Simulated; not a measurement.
Crystal: NbIr.

```
Ir Nb
1.0
     2.85035    0.00000    0.00000
     0.00000    2.85035    0.00000
     0.00000    0.00000    3.86100
Ir Nb
1 1
Cartesian
  0.0000 0.0000 0.0000
  1.4252 1.4252 1.9305
```

```yaml
Program: an electronic-structure code
Task: relaxation of cell and atoms
Functional: RPBE
Potentials_or_basis: built-in PAW
Cutoff: "420 eV (not typed: the program's choice for these potentials)"
k_mesh: 9 × 9 × 7
Occupations: fermi-dirac, width 0.05 eV
Spin: no spin polarisation
```

At the start: volume 15.68 Å³/atom.

**Question.** Where does the relaxation end?

**Answer.** It ends after 4 steps and the volume is 16.27 Å³/atom (+3.7 %); space group P4/mmm (No. 123, to 0.05 Å).

Step by step:
```tsv
step	energy change (eV)	largest force (eV/Å)	volume (Å³)
1	0.0000	0.0000	31.37
2	-0.0342	0.0000	32.70
3	-0.0349	0.0000	32.53
4	-0.0354	0.0000	32.53
```

Final structure:
```xyz
2
Lattice="2.8793 0.0000 0.0000 0.0000 2.8793 0.0000 0.0000 0.0000 3.9241" Properties=species:S:1:pos:R:3 pbc="T T T"
Ir    0.0000    0.0000    0.0000
Nb    1.4397    1.4397    1.9621
```

Caveat: the plane-wave basis is chosen anew once the cell has moved, so the energies of steps on either side of that aren't comparable; the PAW data sets come from PBE, with cores solved anew for the run's functional, which leaves a small shift of forces and pressure.

Time and hardware: the RPBE cell relaxation behind this (2 atoms in its input) needed 5.7 s (wall time) on 2 threads of Arm Neoverse V1, with a peak memory of 0.33 GiB. Command: `dft run input.yaml --threads 2 --pin off --max-ram 5632MiB --backend cpu --events-out ev --progress --plain --runs-dir out`. The host was shared with other jobs. The program was a development build.
